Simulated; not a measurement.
Input and command of a calculation (plane waves; scalar-relativistic PAW potentials unless the input names others):

```yaml
crystal:
  lattice:
    - [4.9152816797, 0.0, 0.0]
    - [-2.4576408399, 4.2567588014, 0.0]
    - [0.0, 0.0, 4.608774322]
  atoms:
    - { symbol: Si, position: [0.4661190445, 0.0, 0.6666666667] }
    - { symbol: Si, position: [0.0, 0.4661190445, 0.3333333333] }
    - { symbol: Si, position: [0.5338809555, 0.5338809555, 0.0] }
    - { symbol: O, position: [0.2739841229, 0.4101484779, 0.2202283379] }
    - { symbol: O, position: [0.5898515221, 0.863835645, 0.8868950046] }
    - { symbol: O, position: [0.136164355, 0.7260158771, 0.5535616712] }
    - { symbol: O, position: [0.4101484779, 0.2739841229, 0.7797716621] }
    - { symbol: O, position: [0.863835645, 0.5898515221, 0.1131049954] }
    - { symbol: O, position: [0.7260158771, 0.136164355, 0.4464383288] }
basis:
  ecutwfc: 420
kpoints:
  mp_grid: { grid: [4, 4, 3] }
hamiltonian:
  xc: pbe
  dispersion: d3bj
scf:
  occupations: { method: gaussian, width: 0.05 }
output:
  forces: true
  eigenvalues: true
  stress: true
```

```bash
dft run input.yaml --threads 2 --pin off --max-ram 5120MiB --backend cpu --events-out ev --progress --plain --runs-dir out
```

Abridged log:
```
Pseudopotentials: kind: paw
Pseudopotential: Si, paw, valence charge 4, recommended cutoff 420 eV (normal)
Pseudopotential: O, paw, valence charge 6, recommended cutoff 420 eV (normal)
Functional definition: PBE
Crystal: 9 atoms, lattice volume = 96.430 Å³
Basis set: ecut = 420 eV, 1869 PW (Γ), exchange–correlation on 72×72×64 points (8 copies of the dense FFT grid, shifted against one another)
Bands: 33, of which v1, the nominal top of the filled ones, is band 24 counted from 1 (23 counted from 0)
Symmetry: 6 space group operations
Space group: P3221 (ITA 154), of the structure as read, at distance tolerance 4.6e-5 Å
k-points: 9 of 48 (time reversal used)
Initial density: superposition of atomic densities (neutral atoms: chi_scale 0, normalization atom), corrected by the library's trained network
Initial wavefunctions: pseudopotential atomic-orbital guess
Functional: x = pbe(κ = 0.804, μ = 0.21951497), c = pbe(β = 0.06672455)
SCF iter   1: F=—  HF=-5320.576705 eV  |F-HF|=—  |Δ(HF+E_count)|=         —  Δρ=1.75e-3  dr2=1.05e-3  ethr=1.77e-3  ⟨swp⟩=6.9  Hψ=1586  notcnv=0  defer=8
SCF iter   2: F=—  HF=-5320.579867 eV  |F-HF|=—  |Δ(HF+E_count)|=   3.16e-3  Δρ=9.67e-4  dr2=3.23e-4  ethr=2.19e-6  ⟨swp⟩=3.3  Hψ=698  notcnv=0  defer=15
SCF iter   3: F=—  HF=-5320.580624 eV  |F-HF|=—  |Δ(HF+E_count)|=   7.57e-4  Δρ=1.96e-4  dr2=1.58e-5  ethr=6.73e-7  ⟨swp⟩=2.0  Hψ=455  notcnv=0  defer=3
automatic band count: iteration 3 solves 31 bands in place of 33: the levels show a gap, and the empty bands left out lie too high to hold charge; the band table lists the bands solved (type scf.n_extra_bands for more)
SCF iter   4: F=—  HF=-5320.580622 eV  |F-HF|=—  |Δ(HF+E_count)|=   2.24e-6  Δρ=8.68e-5  dr2=2.63e-6  ethr=3.29e-8  ⟨swp⟩=3.0  Hψ=541  notcnv=0  defer=3
SCF iter   5: F=—  HF=-5320.580623 eV  |F-HF|=—  |Δ(HF+E_count)|=   1.44e-6  Δρ=1.71e-5  dr2=1.66e-7  ethr=5.47e-9  ⟨swp⟩=2.2  Hψ=485  notcnv=0  defer=3
SCF iter   6: F=-5320.580623 eV  HF=-5320.580623 eV  |F-HF|=6.42e-9  |Δ(HF+E_count)|=   1.45e-8  Δρ=6.73e-6  dr2=1.79e-8  ethr=2.08e-10  ⟨swp⟩=8.1  Hψ=1221  notcnv=0
SCF 1 converged in 6 iterations: F = -5320.580623 eV  dr2 = 1.79e-8
SCF converged after 6 iterations
Free energy (F): -5320.580623 eV
Harris-Foulkes:  -5320.580623 eV  (|F-HF|=6.42e-9)
Internal energy: -5320.580623 eV  (E = F + TS)
E sigma→0 (E₀):  -5320.580623 eV
Fermi energy:    7.586128 eV
  E_disp       = -1.540470  (pairwise vdW)
--- Forces (eV/Å), atoms counted from 1 ---
  atom   1  Si    -4.58670312     0.00000000     0.00000000
  atom   2  Si     2.29335156    -3.97220142     0.00000000
  atom   3  Si     2.29335156     3.97220142     0.00000000
  atom   4  O     -2.44159403    -1.80744613     3.70715289
  atom   5  O      2.78609128    -1.21075940     3.70715289
  atom   6  O     -0.34449725     3.01820552     3.70715289
  atom   7  O     -0.34449725    -3.01820552    -3.70715289
  atom   8  O     -2.44159403     1.80744613    -3.70715289
  atom   9  O      2.78609128     1.21075940    -3.70715289
--- Stress (GPa, compression-positive) ---
       34.009785       0.000000       0.000000
        0.000000      34.009785       0.000000
        0.000000       0.000000      59.767205
  P = ⅓ Tr σ = 42.5956 GPa (425.956 kbar)
```

Apart from outputs and empty bands, the input differs from a reference run on usual settings in kpoints.mp_grid.grid: [6, 6, 4] → [4, 4, 3]. The reference, at the same geometry (not necessarily relaxed), gave pressure 42.60 GPa, largest force 4.793 eV/Å, gap on the mesh 6.51 eV. This run converged in 6 SCF iterations (reference: 6) with an energy at zero smearing 0.01 meV/atom below the reference's, pressure 42.60 GPa, largest force 4.793 eV/Å, gap on the mesh 6.53 eV. Its k mesh is looser than usual, yet energy, pressure and forces hardly moved.

The run took 0.9 s on 2 threads of Intel(R) Xeon(R) Platinum 8488C (Sapphire Rapids) (shared host), peak memory 0.37 GiB.